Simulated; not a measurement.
Input and command of a calculation (plane waves; scalar-relativistic PAW potentials unless the input names others):

```yaml
crystal:
  lattice:
    - [5.4599365458, 0.0, 0.0]
    - [-2.7299682729, 4.7284437517, 0.0]
    - [0.0, 0.0, 5.2475427094]
  atoms:
    - { symbol: Rb, position: [0.3333333333, 0.6666666667, 0.2743408802] }
    - { symbol: Rb, position: [0.6666666667, 0.3333333333, 0.7256591198] }
    - { symbol: Pt, position: [0.0, 0.0, 0.0] }
    - { symbol: C, position: [0.0, 0.0, 0.3787135085] }
    - { symbol: C, position: [0.0, 0.0, 0.6212864915] }
basis:
  ecutwfc: 420
kpoints:
  mp_grid: { grid: [6, 6, 6] }
hamiltonian:
  xc: PBE-sol
scf:
  occupations: { method: gaussian, width: 0.02 }
  max_iter: 60
output:
  forces: true
  eigenvalues: true
  stress: true
relax:
  adjacent_minimum: "off"
  f_tol: 0.005
  max_steps: 80
  cell: { stress_tol: 0.05 }
```

```bash
dft run input.yaml --threads 1 --pin off --max-ram 2560MiB --backend cpu --events-out ev --progress --plain --runs-dir out
```

Problem. What is wrong with this input?

Solution. The program refuses it, because of an unknown functional (hamiltonian.xc: "pbe" → "PBE-sol"; the functional meant is spelt pbesol). With the sound run's settings it is accepted.

Abridged log:
```
Error: YAML parse error: error: line 17 column 7: hamiltonian.xc: unknown variant `PBE-sol`, expected one of `lda`, `lda-pw`, `pw92`, `pbe`, `pbesol`, `rpbe`, `revpbe`, `blyp`, `pbe0`, `revpbe0`, `b3lyp`, `b3lyp5`, `hse06`, `wpbeh`, `hiss`, `lc_wpbe`, `cam_b3lyp`, `hf`, `r2scan`, `r2scanh`, `r2scan0`, `r2scan50`
  --> <input>:17:7
   |
15 |   mp_grid: { grid: [6, 6, 6] }
16 | hamiltonian:
17 |   xc: PBE-sol
   |       ^ hamiltonian.xc: unknown variant `PBE-sol`, expected one of `lda`, `lda-pw`, `pw92`, `pbe`, `pbesol`, `rpbe`, `revpbe`, `blyp`, `pbe0`, `revpbe0`, `b3lyp`, `b3lyp5`, `hse06`, `wpbeh`, `hiss`, `lc_wpbe`, `cam_b3lyp`, `hf`, `r2scan`, `r2scanh`, `r2scan0`, `r2scan50`
18 | scf:
19 |   occupations: { method: gaussian, width: 0.02 }
   |
```